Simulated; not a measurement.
# TiPd3: distorted cells

Method: DFT PBE, scalar-relativistic, plane waves, PAW.

Settings: cutoff 420 eV, Γ-centred mesh 10×10×10 on the computed 4-atom cell, Gaussian smearing of 0.10 eV; no spin polarisation.

Reference cell:

```xyz
4
Lattice="3.8200 0.0000 0.0000 0.0000 3.8200 0.0000 0.0000 0.0000 3.8200" Properties=species:S:1:pos:R:3 pbc="T T T"
Ti    0.0000    0.0000    0.0000
Pd    0.0000    1.9100    1.9100
Pd    1.9100    0.0000    1.9100
Pd    1.9100    1.9100    0.0000
```

Each variant moves atoms of this cell by the vectors given, if any (Å), and then applies a symmetric strain (tensor components, Cartesian axes). The reference cell isn't relaxed at this level. Energies are per atom at zero smearing, counted from the lowest variant. Pressure is positive in compression.

1. strain (xx yy zz yz xz xy, %) 1.36 2.61 2.61 2.00 -0.18 0.18; moves: Ti1 (0.230, -0.065, 0.065); Pd2 (-0.059, 0.073, -0.073); Pd3 (-0.085, 0.004, 0.012); Pd4 (-0.085, -0.012, -0.004)
2. strain (xx yy zz yz xz xy, %) 3.16 -1.83 -0.86 0.97 -0.58 2.14; moves: Ti1 (-0.020, 0.010, -0.015); Pd2 (0.037, 0.009, 0.001); Pd3 (0.001, 0.010, 0.011); Pd4 (-0.018, -0.029, 0.003)
3. no strain; moves: Pd4 (0.322, -0.180, -0.068)
4. no strain; moves: Ti1 (-0.144, 0.325, 0.119)

```tsv
variant	ΔE (meV/atom)	P (GPa)	largest force (eV/Å)	gap on mesh (eV)	space group
1	0.0	7.85	1.58	0	Cm
2	6.5	17.93	0.67	0	P1
3	?	?	?	?	?
4	86.8	23.83	2.60	0	P1
```

Give the withheld rows.

```csv
variant,ΔE (meV/atom),P (GPa),largest force (eV/Å),gap on mesh (eV),space group
3,174.4,25.83,4.46,0,P1
```

Cost: 4 timed runs behind this (PBE single point; inputs of 4 atoms) took 23 to 39 s of wall time each, on one thread (processor not recorded). Launch command: `dft run input.yaml --threads 1 --pin off --max-ram 1331MiB --backend cpu --events-out ev --progress --plain --runs-dir out`. The program was a development build.
